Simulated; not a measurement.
Ba4Zr3S10: field gradients at two levels of theory

Cell: a computed structure from the Materials Project (it need not be an observed phase), taken as it stands.

Space group I4/mmm (No. 139); a = 5.0489, c = 35.9262 Å.

| site | Wyckoff | site symmetry | x | y | z |
| --- | --- | --- | --- | --- | --- |
| Ba1 | 4e | 4mm | 0.0000 | 0.0000 | 0.4326 |
| Ba3 | 4e | 4mm | 0.0000 | 0.0000 | 0.3003 |
| Zr5 | 2a | 4/mmm | 0.0000 | 0.0000 | 0.0000 |
| Zr6 | 4e | 4mm | 0.0000 | 0.0000 | 0.8568 |
| S8 | 8g | 2mm. | 0.5000 | 0.0000 | 0.3606 |
| S12 | 4c | mmm. | 0.0000 | 0.5000 | 0.0000 |
| S14 | 4e | 4mm | 0.0000 | 0.0000 | 0.2131 |
| S15 | 4e | 4mm | 0.0000 | 0.0000 | 0.9295 |

One atom of each set is listed; the run and its k-mesh use a cell of 17 atoms with edges of 18.31, 18.31, 18.31 Å.

First run. All values are calculated (DFT, PBE, plane waves and PAW, scalar-relativistic, 420 eV cutoff, Γ-centred 8×8×8 k-points, Fermi–Dirac smearing 0.02 eV), not measured.

| site | V_zz (10²¹ V/m²) | η |
| --- | --- | --- |
| Ba1 | 1.37 | 0.00 |
| Ba3 | -4.98 | 0.00 |
| Zr5 | -1.02 | 0.00 |
| Zr6 | -1.60 | 0.00 |
| S8 | -1.33 | 0.42 |
| S12 | -1.01 | 0.05 |
| S14 | -1.63 | 0.00 |
| S15 | 1.09 | 0.00 |

Second run. The same atoms and settings, except that the functional is r2SCAN and the cutoff is 500 eV.

Problem. Given the first result, estimate the second.

Solution. 

| site | V_zz | η | change of V_zz |
| --- | --- | --- | --- |
| Ba1 | 1.37 | 0.00 | 0.00 |
| Ba3 | -5.36 | 0.00 | -0.38 |
| Zr5 | -0.98 | 0.00 | +0.04 |
| Zr6 | -1.51 | 0.00 | +0.09 |
| S8 | -1.41 | 0.78 | -0.08 |
| S12 | -1.14 | 0.54 | -0.13 |
| S14 | -1.39 | 0.00 | +0.24 |
| S15 | 1.40 | 0.00 | +0.31 |

The largest change of V_zz is on Ba3, from -4.98 to -5.36. In per cent, |V_zz| changes by 0 to +8 on Ba, -6 to -4 on Zr, -15 to +28 on S (all sites that start above 0.5). Where |V_zz| stays above 0.1, η moves most on S12, from 0.05 to 0.54.

Without spin–orbit coupling (the program notes it for Ba and Zr) the gradients can shift by some per cent, and by up to a factor of two, as the program warns.
For the first run: With a gap of 0.5 eV on this mesh, the gradients can still move by some per cent as the k-mesh gets denser.
For the second run: With a gap of 0.8 eV on this mesh, small gradients can still move by 0.1 × 10²¹ V/m² or more as the k-mesh gets denser.

Of two timed runs behind this (inputs of 17 atoms), the shorter took 2.4 min of wall time and the longer 3 min, on one thread of Intel Xeon Gold 6455B (Sapphire Rapids). Launch command: `dft run input.yaml --threads 1 --pin off --max-ram 3072MiB --backend cpu --events-out ev --progress --plain --runs-dir out`. The hosts were shared, and the program was a development build.
